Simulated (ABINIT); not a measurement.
# Nb2AsC (P6_3/mmc) in ABINIT: reference runs

Reference runs on Nb2AsC: the cell as given.

Everything below comes from runs of ABINIT 10.8.3 (patched build). Logs are shortened: lines on timing, memory, paths and dates and some standing lists are left out, and cuts for length are marked. The log counts tension as positive stress, the text compression.

## Step 1: The crystal as given

It takes space group P6_3/mmc (No. 194, hexagonal). Conventional cell: a = 3.357 Å, b = 3.357 Å, c = 11.932 Å, α = 90.00°, β = 90.00°, γ = 120.00°. Around Nb (site symmetry 3m) lie 3 C at 2.24 Å. As (site symmetry -6m2) is surrounded by 6 Nb at 2.68 Å. C (site symmetry -3m) has 6 Nb at 2.24 Å as nearest neighbours.

The cell comes from a database or a generator and needn't be the stable form of this composition.

## Step 2: Single point, PBE

File run.abi:

```
# Pseudopotentials
pp_dirpath "./"
pseudos "Nb.GGA_PBE-JTH.xml, As.GGA_PBE-JTH.xml, C.GGA_PBE-JTH.xml"

# Structure
structure "poscar:POSCAR"
natom 8

# Plane-wave basis
ecut 19.0
pawecutdg 38.0

# k points
kptopt 1
ngkpt 9 9 3
nshiftk 1
shiftk 0.0 0.0 0.0

# Exchange and correlation
ixc 11

# Bands and occupations
nband 54
occopt 3
tsmear 0.00183747

# SCF cycle
nstep 100
tolvrs 1.0e-9

# Output
iomode 3
prtwf 0
prtden 0
prteig 0
prtebands 0
enunit 2
```

File POSCAR:

```
Nb2AsC
1.0
    3.3572416771      0.0000000000      0.0000000000
   -1.6786208385      2.9074565790      0.0000000000
    0.0000000000      0.0000000000     11.9319563700
Nb As C
4 2 2
Direct
    0.3333333333      0.6666666667      0.0946661600  Nb
    0.6666666667      0.3333333333      0.5946661600  Nb
    0.6666666667      0.3333333333      0.9053338400  Nb
    0.3333333333      0.6666666667      0.4053338400  Nb
    0.3333333333      0.6666666667      0.7500000000  As
    0.6666666667      0.3333333333      0.2500000000  As
    0.0000000000      0.0000000000      0.0000000000  C
    0.0000000000      0.0000000000      0.5000000000  C
```

Potentials or basis: JTH PAW PBE v2.0.

On the command line:

```bash
abinit run.abi > log 2>&1
```

run.abo:

```text
.Version 10.8.3 of ABINIT
 Symmetries : space group P6_3/m m c (#194); Bravais hP (primitive hexag.)
================================================================================
 Values of the parameters that define the memory need of the present run
     intxc =       0    ionmov =       0      iscf =      17    lmnmax =      18
     lnmax =       6     mgfft =      90  mpssoang =       3    mqgrid =    6258
     natom =       8  nloc_mem =       2    nspden =       1   nspinor =       1
    nsppol =       1      nsym =      24    n1xccc =       1    ntypat =       3
    occopt =       3   xclevel =       2
       mpw =        3122          nfft =       65610          nkpt =          24
 PAW method is used; the additional fine FFT grid is defined by:
   mgfftf=       128    nfftf =    165888
================================================================================
================================================================================

--------------------------------------------------------------------------------
------------- Echo of variables that govern the present computation ------------
--------------------------------------------------------------------------------
 -outvars: echo values of preprocessed input variables --------
            acell      1.0000000000E+00  1.0000000000E+00  1.0000000000E+00 Bohr
              amu      9.29063800E+01  7.49215900E+01  1.20110000E+01
             ecut      1.90000000E+01 Hartree
           enunit           2
              ixc          11
         kptrlatt        9    0    0      0    9    0      0    0    3
          kptrlen      5.70984058E+01
            natom           8
            nband          54
            ngfft          27      27      90
          ngfftdg          36      36     128
             nkpt          24
            nstep         100
             nsym          24
           ntypat           3
           occopt           3
        pawecutdg      3.80000000E+01 Hartree
         pawxcdev           0
           prtden           0
        prtebands           0
           prteig           0
            prtwf           0
            rprim      6.3442673082E+00  0.0000000000E+00  0.0000000000E+00
                      -3.1721336540E+00  5.4942966573E+00  0.0000000000E+00
                       0.0000000000E+00  0.0000000000E+00  2.2548129686E+01
          spgroup         194
           tolvrs      1.00000000E-09
           tsmear      1.83747000E-03 Hartree
            typat      1  1  1  1  2  2  3  3
           useylm           1
           xangst      3.3333251470E-11  1.9383043860E+00  1.1295524908E+00
                       1.6786208386E+00  9.6915219300E-01  7.0955306758E+00
                       1.6786208386E+00  9.6915219300E-01  1.0802403879E+01
                       3.3333251470E-11  1.9383043860E+00  4.8364256942E+00
                       3.3333251470E-11  1.9383043860E+00  8.9489672775E+00
                       1.6786208386E+00  9.6915219300E-01  2.9829890925E+00
                       0.0000000000E+00  0.0000000000E+00  0.0000000000E+00
                       0.0000000000E+00  0.0000000000E+00  5.9659781850E+00
            xcart      6.2990716164E-11  3.6628644382E+00  2.1345448525E+00
                       3.1721336541E+00  1.8314322191E+00  1.3408609695E+01
                       3.1721336541E+00  1.8314322191E+00  2.0413584833E+01
                       6.2990716164E-11  3.6628644382E+00  9.1395199903E+00
                       6.2990716164E-11  3.6628644382E+00  1.6911097264E+01
                       3.1721336541E+00  1.8314322191E+00  5.6370324214E+00
                       0.0000000000E+00  0.0000000000E+00  0.0000000000E+00
                       0.0000000000E+00  0.0000000000E+00  1.1274064843E+01
             xred      3.3333333333E-01  6.6666666667E-01  9.4666160000E-02
                       6.6666666667E-01  3.3333333333E-01  5.9466616000E-01
                       6.6666666667E-01  3.3333333333E-01  9.0533384000E-01
                       3.3333333333E-01  6.6666666667E-01  4.0533384000E-01
                       3.3333333333E-01  6.6666666667E-01  7.5000000000E-01
                       6.6666666667E-01  3.3333333333E-01  2.5000000000E-01
                       0.0000000000E+00  0.0000000000E+00  0.0000000000E+00
                       0.0000000000E+00  0.0000000000E+00  5.0000000000E-01
            znucl       41.00000   33.00000    6.00000

================================================================================

[... 186 lines left out ...]
 frms,max,avg= 2.3944689E-03 5.8652270E-03   0.000E+00  0.000E+00  0.000E+00 h/b

 cartesian forces (eV/Angstrom) at end:
    1     -0.00000000000000    -0.00000000000000    -0.30160209758614
    2     -0.00000000000000    -0.00000000000000    -0.30160209758614
    3     -0.00000000000000    -0.00000000000000     0.30160209758614
    4     -0.00000000000000     0.00000000000000     0.30160209758614
    5     -0.00000000000000    -0.00000000000000    -0.00000000000000
    6      0.00000000000000     0.00000000000000    -0.00000000000000
    7     -0.00000000000000    -0.00000000000000    -0.00000000000000
    8     -0.00000000000000    -0.00000000000000    -0.00000000000000
 frms,max,avg= 1.2312854E-01 3.0160210E-01   0.000E+00  0.000E+00  0.000E+00 e/A
 length scales=  1.000000000000  1.000000000000  1.000000000000 bohr
              =  0.529177210544  0.529177210544  0.529177210544 angstroms
 Fermi (or HOMO) energy (hartree) =   0.47377   Average Vxc (hartree)=  -0.44610
 Eigenvalues (hartree) for nkpt=  24  k points:
 kpt#   1, nband= 54, wtk=  0.00412, kpt=  0.0000  0.0000  0.0000 (reduced coord)
  -1.56977   -1.56968   -1.56593   -1.56583   -0.84008   -0.84008   -0.84008   -0.84008
  -0.83939   -0.83939   -0.83938   -0.83938   -0.83879   -0.83879   -0.70450   -0.70247
  -0.68490   -0.68490   -0.68472   -0.68472   -0.68390   -0.68165   -0.68079   -0.68079
  -0.68060   -0.68060   -0.01882    0.00413    0.03762    0.07650    0.21652    0.26276
   0.29851    0.29851    0.30540    0.30540    0.33340    0.40601    0.41922    0.41922
   0.43201    0.43201    0.43215    0.43215    0.44019    0.48359    0.48507    0.48507
   0.50960    0.50960    0.52576    0.52594    0.54084    0.54097
      occupation numbers for kpt#   1
   2.00000    2.00000    2.00000    2.00000    2.00000    2.00000    2.00000    2.00000
   2.00000    2.00000    2.00000    2.00000    2.00000    2.00000    2.00000    2.00000
   2.00000    2.00000    2.00000    2.00000    2.00000    2.00000    2.00000    2.00000
   2.00000    2.00000    2.00000    2.00000    2.00000    2.00000    2.00000    2.00000
   2.00000    2.00000    2.00000    2.00000    2.00000    2.00000    2.00000    2.00000
   2.00000    2.00000    2.00000    2.00000    2.00000    0.00952    0.00427    0.00427
   0.00000    0.00000    0.00000    0.00000    0.00000    0.00000
 prteigrs : prtvol=0 or 1, do not print more k-points.

 Fermi (or HOMO) energy (eV) =  12.89198   Average Vxc (eV)= -12.13891
 Eigenvalues (   eV  ) for nkpt=  24  k points:
 kpt#   1, nband= 54, wtk=  0.00412, kpt=  0.0000  0.0000  0.0000 (reduced coord)
 -42.71560  -42.71309  -42.61109  -42.60851  -22.85985  -22.85985  -22.85983  -22.85983
 -22.84085  -22.84085  -22.84080  -22.84080  -22.82475  -22.82473  -19.17048  -19.11511
 -18.63704  -18.63704  -18.63209  -18.63209  -18.60999  -18.54860  -18.52517  -18.52517
 -18.52019  -18.52019   -0.51201    0.11247    1.02375    2.08177    5.89188    7.15001
   8.12275    8.12275    8.31031    8.31031    9.07236   11.04821   11.40765   11.40765
  11.75551   11.75551   11.75927   11.75927   11.97818   13.15910   13.19935   13.19935
  13.86682   13.86684   14.30653   14.31159   14.71694   14.72057
 prteigrs : prtvol=0 or 1, do not print more k-points.

--- !EnergyTerms
iteration_state     : {dtset: 1, }
comment             : Components of total free energy in Hartree
kinetic             :  6.69786976618573E+01
hartree             :  9.55500073888782E+01
xc                  : -3.51000281366482E+01
Ewald energy        : -3.40449741342162E+02
psp_core            :  1.35414532068556E+01
local_psp           : -3.26081356533800E+02
PAW spherical_terms :  5.60102963141453E+01
internal            : -4.69550671440874E+02
'-kT*entropy'       : -1.11047121006543E-03
total_energy        : -4.69551781912084E+02
total_energy_eV     : -1.27771549000984E+04
...

--- !EnergyTermsDC
iteration_state     : {dtset: 1, }
comment             : '"Double-counting" decomposition of free energy'
band_energy         : -3.51780786501623E+01
Ewald energy        : -3.40449741342162E+02
psp_core            :  1.35414532068556E+01
xc_dc               : -8.94090939343691E+01
PAW spherical_terms : -1.80552196029692E+01
internal            : -4.69550680322807E+02
'-kT*entropy'       : -1.11047121006543E-03
total_energy_dc     : -4.69551790794017E+02
total_energy_dc_eV  : -1.27771551417881E+04
...

--- !EnergyTermsWithPAWCore
iteration_state     : {dtset: 1, }
comment             : 'Components of total free energy, including PAW core contributions'
Total energy        : -1.98783002779221E+04
Total energy DC     : -1.98783002868040E+04
Total energy (eV)   : -5.40916106776129E+05
Total energy DC (eV): -5.40916107017818E+05
...

 Cartesian components of stress tensor (hartree/bohr^3)
  sigma(1 1)=  9.29473257E-05  sigma(3 2)=  0.00000000E+00
  sigma(2 2)=  9.29473259E-05  sigma(3 1)=  0.00000000E+00
  sigma(3 3)=  2.68559713E-05  sigma(2 1)= -2.97893311E-13

-Cartesian components of stress tensor (GPa)         [Pressure= -2.0864E+00 GPa]
- sigma(1 1)=  2.73460473E+00  sigma(3 2)=  0.00000000E+00
- sigma(2 2)=  2.73460474E+00  sigma(3 1)=  0.00000000E+00
- sigma(3 3)=  7.90129954E-01  sigma(2 1)= -8.76432379E-09

== END DATASET(S) ==============================================================
================================================================================

 -outvars: echo values of variables after computation  --------
            acell      1.0000000000E+00  1.0000000000E+00  1.0000000000E+00 Bohr
           etotal     -4.6955179079E+02
            fcart     -5.4379040551E-29 -1.5085276778E-28 -5.8652269771E-03
                      -7.5600129546E-29 -7.7340759114E-29 -5.8652269771E-03
                      -5.4379040551E-29 -3.8287504503E-30  5.8652269771E-03
                      -2.2547407058E-29  1.0031326182E-28  5.8652269771E-03
                      -2.2414775251E-28 -1.7926209613E-27 -1.0842021725E-19
                       5.3981145132E-28  1.9809954835E-27 -1.0842021725E-19
                      -5.4379040551E-29 -2.8332753338E-29 -1.0842021725E-19
                      -5.4379040551E-29 -2.8332753338E-29 -1.0842021725E-19
            rprim      6.3442673082E+00  0.0000000000E+00  0.0000000000E+00
                      -3.1721336540E+00  5.4942966573E+00  0.0000000000E+00
                       0.0000000000E+00  0.0000000000E+00  2.2548129686E+01
           strten      9.2947325704E-05  9.2947325853E-05  2.6855971282E-05
                       0.0000000000E+00  0.0000000000E+00 -2.9789331082E-13
           xangst      3.3333251470E-11  1.9383043860E+00  1.1295524908E+00
                       1.6786208386E+00  9.6915219300E-01  7.0955306758E+00
                       1.6786208386E+00  9.6915219300E-01  1.0802403879E+01
                       3.3333251470E-11  1.9383043860E+00  4.8364256942E+00
                       3.3333251470E-11  1.9383043860E+00  8.9489672775E+00
                       1.6786208386E+00  9.6915219300E-01  2.9829890925E+00
                       0.0000000000E+00  0.0000000000E+00  0.0000000000E+00
                       0.0000000000E+00  0.0000000000E+00  5.9659781850E+00
             xred      3.3333333333E-01  6.6666666667E-01  9.4666160000E-02
                       6.6666666667E-01  3.3333333333E-01  5.9466616000E-01
                       6.6666666667E-01  3.3333333333E-01  9.0533384000E-01
                       3.3333333333E-01  6.6666666667E-01  4.0533384000E-01
                       3.3333333333E-01  6.6666666667E-01  7.5000000000E-01
                       6.6666666667E-01  3.3333333333E-01  2.5000000000E-01
                       0.0000000000E+00  0.0000000000E+00  0.0000000000E+00
                       0.0000000000E+00  0.0000000000E+00  5.0000000000E-01
 Calculation completed.
```

Wall time 4.1 min (1 thread of Arm Neoverse V1, shared host); peak memory 0.24 GiB.

Results:

- Free energy: -12777.1551 eV
- Pressure: -2.1 GPa
- Largest force: 0.302 eV/Å
- Band gap on the k mesh: none (metal or under the smearing width)
- Valence electrons inside the program's atomic spheres: Nb 10.15; As 12.77; C 2.41

Forces on the atoms (eV/Å):
```
Nb   0.000  0.000 -0.302
Nb   0.000  0.000 -0.302
Nb   0.000  0.000  0.302
Nb   0.000  0.000  0.302
As   0.000  0.000  0.000
As   0.000  0.000  0.000
C    0.000  0.000  0.000
C    0.000  0.000  0.000
```
